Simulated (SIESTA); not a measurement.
NdH2:

```
Nd H
1.0
     0.00000    2.73500    2.73500
     2.73500    0.00000    2.73500
     2.73500    2.73500    0.00000
Nd H
1 2
Direct
  0.00000 0.00000 0.00000
  0.75000 0.75000 0.75000
  0.25000 0.25000 0.25000
```

```yaml
Program: SIESTA 5.4.2
Task: single point
Functional: PBE
Potentials_or_basis: PseudoDojo 0.4 standard with PseudoDojo 3+ lanthanides (4f in the core) (PBE files)
Basis: DZP (energy shift 0.003 Ry; two zetas on semicore shells)
Grid_cutoff: 800 Ry
Energy_shift: 0.003 Ry
k_mesh: 8 × 8 × 8
Occupations: fermi-dirac, width 0.05 eV
Spin: collinear spin, ferromagnetic start
Starting_moments: "[3.0, 0.0, 0.0] μB"
```

On this cell: pressure 1.1 GPa; largest force zero by symmetry; net moment 0.00 μB per cell; band gap on the k mesh none (metal or under the smearing width).

The same run follows on a disturbed copy (atoms moved at random, drawn with an rms of 0.05 Å):

```
Nd H
1.0
     0.00000    2.73500    2.73500
     2.73500    0.00000    2.73500
     2.73500    2.73500    0.00000
Nd H
1 2
Direct
  0.00101 0.00032 0.99790
  0.73359 0.75118 0.76483
  0.24813 0.27298 0.24282
```

Problem. What changes?

Solution. The energy (extrapolated to zero smearing) moves by +5.9 meV/atom; pressure 1.2 GPa; largest force 0.290 eV/Å; net moment 0.00 μB per cell; band gap on the k mesh none (metal or under the smearing width).

Forces on the atoms (eV/Å):
```
Nd   0.270 -0.101  0.031
H   -0.130  0.007  0.195
H   -0.140  0.094 -0.226
```

Stress tensor (GPa, compression positive):
```
 1.24 -1.40  0.29
-1.40  1.28 -0.03
 0.29 -0.03  1.21
```

Caveats: the magnetic or orbital state may not be the lowest; spin-orbit coupling is left out, which moves the levels of the heavy elements; the 4f electrons are frozen in the core as for a trivalent ion, so they carry no moment and show no levels; the basis of atomic orbitals isn't converged, which shifts pressures, moduli and gaps.

Of two timed runs behind this (PBE single point; inputs of 3 atoms), the shorter took 1.7 min of wall time and the longer 1.9 min, on one thread of Arm Neoverse V2. Launch command of the longer: `siesta < NdH2.fdf > NdH2.out 2>&1`. The hosts were shared, so the times are rough.
